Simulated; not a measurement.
# How much do the gradients of Zn2GeO4 depend on the method?

Cell: an entry of the Crystallography Open Database (COD), its atoms then relaxed with PBE in this cell.

Space group R-3:H (No. 148); a = 14.2697, c = 9.5813 Å, γ = 120.00°.

```csv
site,Wyckoff,site symmetry,x,y,z
Zn1,18f,1,0.2163,0.1897,0.5824
Zn7,18f,1,0.5457,0.8553,0.5826
Ge,18f,1,0.2151,0.1938,0.2503
O19,18f,1,0.8755,0.4566,0.4293
O25,18f,1,0.2109,0.1215,0.4029
O31,18f,1,0.2142,0.1122,0.7498
O37,18f,1,0.9953,0.6591,0.5854
```

One atom of each set is listed; the run and its k-mesh use a cell of 42 atoms with edges of 8.84, 8.84, 8.84 Å.

First run. Level of theory: DFT, PBE, plane waves and PAW, scalar-relativistic, 420 eV cutoff, Γ-centred 3×3×3 k-points, Fermi–Dirac smearing 0.02 eV.

```
site  V_zz (10²¹ V/m²)     η
 Zn1              2.21  0.70
 Zn7              2.02  0.84
  Ge              1.97  0.59
 O19             -9.65  0.94
 O25             -9.85  0.91
 O31             -9.81  0.73
 O37             -9.85  0.91
```

Second run. The same atoms and settings, except that the functional is r2SCAN and the cutoff is 500 eV.

Problem. What does the second run give?

Solution. 

```tsv
site	V_zz	η	change of V_zz
Zn1	2.19	0.71	-0.02
Zn7	2.04	0.83	+0.02
Ge	2.03	0.55	+0.06
O19	9.35	1.00	–
O25	-9.50	0.97	+0.35
O31	-9.49	0.77	+0.32
O37	-9.54	0.97	+0.31
```

The largest change of V_zz along a kept axis is on O25, from -9.85 to -9.50. In per cent, |V_zz| changes by -1 to +1 on Zn, +3 on Ge, -3 on O (all sites that start above 0.5, bar those whose gradient vanishes or changes sign or whose main axis turns by over 40°). On O19 the largest principal value lies along another axis in the second run, so the two V_zz can't be compared directly.

For the second run: The largest force is 0.3 eV/Å, so the atoms aren't at the calculated equilibrium and relaxing them would move these values. With these PAW files V_zz is typically within 2 to 3 % of all-electron values, but misses above 10 % occur on Zn.

Cost: of two timed runs behind this (inputs of 42 atoms), the shorter took 3.2 min of wall time and the longer 5.4 min, on one thread of Intel Xeon Platinum 8259CL (Skylake/Cascade Lake). Launch command: `dft run input.yaml --threads 1 --pin off --max-ram 3072MiB --backend cpu --events-out ev --progress --plain --runs-dir out`. The hosts were shared, and the program was a development build.
